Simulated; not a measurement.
YN:

```
Y N
1.0
     0.00000    2.43850    2.43850
     2.43850    0.00000    2.43850
     2.43850    2.43850    0.00000
Y N
1 1
Direct
  0.00432 0.99562 0.96967
  0.48344 0.49915 0.48134
```

The cell isn't the ideal one: atoms moved at random.

* Program: an electronic-structure code
* Task: relaxation of cell and atoms
* Functional: Slater exchange only
* Potentials or basis: all-electron LAPW, inner shells corrected to Dirac's equation
* Cutoff: 220 eV
* Density cutoff: 880 eV
* Basis error allowed: 0.002 eV/atom
* k mesh: 9 × 9 × 9
* Occupations: methfessel-paxton, width 0.05 eV
* Spin: no spin polarisation

At the start: volume 14.50 Å³/atom.

**Question.** Where does the relaxation end?

**Answer.** Over 6 steps the energy falls by 2.7 meV/atom and the volume is 14.70 Å³/atom (+1.4 %); space group Fm-3m (No. 225, to 0.05 Å).

The path:
| step | energy change (eV) | largest force (eV/Å) | volume (Å³) |
| --- | --- | --- | --- |
| 1 | 0.0000 | 0.0939 | 29.00 |
| 2 | -0.0008 | 0.0582 | 29.81 |
| 3 | -0.0037 | 0.0620 | 29.44 |
| 4 | -0.0050 | 0.0014 | 29.38 |
| 5 | -0.0050 | 0.0006 | 29.40 |
| 6 | -0.0053 | 0.0006 | 29.40 |

Final structure:
```
Y N
1.0
     0.00014    2.44947    2.44947
     2.44961   -0.00001    2.44962
     2.44957    2.44956    0.00004
Y N
1 1
Direct
  0.99401 0.99731 0.97547
  0.49375 0.49745 0.47554
```

The run behind this (2 atoms in its input) took 4.9 min on one thread of Intel Xeon Platinum 8259CL (Skylake/Cascade Lake), with a peak memory of 0.74 GiB. Command: `dft run input.yaml --threads 1 --pin off --max-ram 2560MiB --backend cpu --events-out ev --progress --plain --runs-dir out`. The host was shared, so the time is rough. The program was a development build.
